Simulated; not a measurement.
The system is LaP2Ru2.

```
La Ru P
1.0
    -2.01271    2.01271    5.47562
     2.01271   -2.01271    5.47562
     2.01271    2.01271   -5.47562
La Ru P
1 2 2
Direct
  0.00000 0.00000 0.00000
  0.25000 0.75000 0.50000
  0.75000 0.25000 0.50000
  0.35491 0.35491 0.00000
  0.64509 0.64509 0.00000
```

The cell is a database's computed one.

Program: an electronic-structure code. Alike in all runs: task band structure; potentials or basis built-in PAW; no spin polarisation; cell as given; k mesh 9 × 9 × 9; smearing fermi-dirac 0.05 eV.

Q: Order these runs on this cell by their pressure, lowest first.
A. level PBEsol; cutoff (eV) 420
B. level r2SCAN; cutoff (eV) 500
C. level LDA; cutoff (eV) 420

A: C (-6.4 GPa), A (-3.4 GPa), B (0.1 GPa).

Caveats: the PAW data sets come from PBE, with cores solved anew for the run's functional, which leaves a small shift of forces and pressure; the magnetic or orbital state may not be the lowest (some runs).

Not every run made on this cell is shown here.

Time and hardware: 3 timed runs behind this (inputs of 5 atoms) needed 19 to 31 s of wall time each, on 1 to 2 threads of Intel Xeon 6975P-C (Granite Rapids) or Intel Xeon at 2.3 GHz. The hosts were shared, and the program was a development build.
